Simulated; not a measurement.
**Ideal shear of a crystal plane in AlGa3N4**

All numbers below come from DFT r2SCAN, scalar-relativistic, plane waves, PAW. Cutoff 500 eV, Γ-centred 5×5×3 k-points, Gaussian smearing of 0.05 eV. No spin polarisation. Energies are free energies at this smearing, counted from the undisturbed cell; pressure is positive in compression.

Reference structure (relaxed at this level; it needn't be the usual structure):

```
Al Ga N
1.0
     0.00000   -4.46534    0.00000
     0.00000    0.00000   -4.46534
     8.93069    0.00000    0.00000
Al Ga N
2 6 8
Direct
  0.00000 0.00000 0.81385
  0.00000 0.00000 0.31385
  0.50000 0.00000 0.06385
  0.50000 0.00000 0.56385
  0.00000 0.50000 0.06385
  0.00000 0.50000 0.56385
  0.50000 0.50000 0.81385
  0.50000 0.50000 0.31385
  0.24465 0.75535 0.19153
  0.24465 0.75535 0.69153
  0.75535 0.24465 0.19153
  0.75535 0.24465 0.69153
  0.24465 0.24465 0.93617
  0.24465 0.24465 0.43617
  0.75535 0.75535 0.93617
  0.75535 0.75535 0.43617
```

The cut lies on the cell's a–b face, a (1 0 0) plane (indices in the standard cell, whose axes needn't be the Cartesian ones shown) of area 19.94 Å², between layers 1.14 Å apart. Vector c is tilted by f times 1·a + 1·b (length 6.315 Å) with the atoms' Cartesian places fixed: one unrelaxed fault a cell. The traction is dγ/du, the slope of γ against the slip u in Å. Some rows repeat others by symmetry and weren't run.

| f | γ (mJ/m²) | traction (GPa) |
| --- | --- | --- |
| 0.0000 | 0 | 0.0 |
| 0.0833 | 968 | 36.7 |
| 0.1667 | 3547 | 53.4 |
| 0.2500 | 5293 | -0.1 |
| 0.3333 | 3543 | -53.4 |
| 0.4167 | 963 | -36.7 |
| 0.5000 | -6 | 0.0 |
| 0.5833 | 963 | 36.7 |
| 0.6667 | 3543 | 53.4 |
| 0.7500 | 5293 | 0.1 |
| 0.8333 | 3547 | -53.4 |
| 0.9167 | 968 | -36.7 |

**Question.** Read off the first barrier and the stress needed to climb it, and compare with Frenkel's sinusoid.

**Answer.** The first sampled maximum lies at f = 0.250, a slip of 1.58 Å, with γ ≈ 5293 mJ/m², which stands in for the unstable fault energy γ_us, and the steepest sampled slope before it is 53.4 GPa. A sinusoid γ = γ_us sin²(πu/λ) with its maximum there has λ = 3.16 Å and a largest slope πγ_us/λ = 52.7 GPa (1 mJ/m² per Å = 0.01 GPa).

**Question.** Is there a metastable fault on this line?

**Answer.** The samples dip to a local minimum of -6 mJ/m² at f = 0.500. It lies at or under the start, so the start isn't the lowest stacking here: the two are rival polytypes.

The cut is rigid; relaxing the faces lowers these energies and usually the stresses.

Cost: 7 runs of about 6.9 core-minutes in all, on Intel Xeon Platinum 8259CL (Skylake/Cascade Lake) (shared hosts).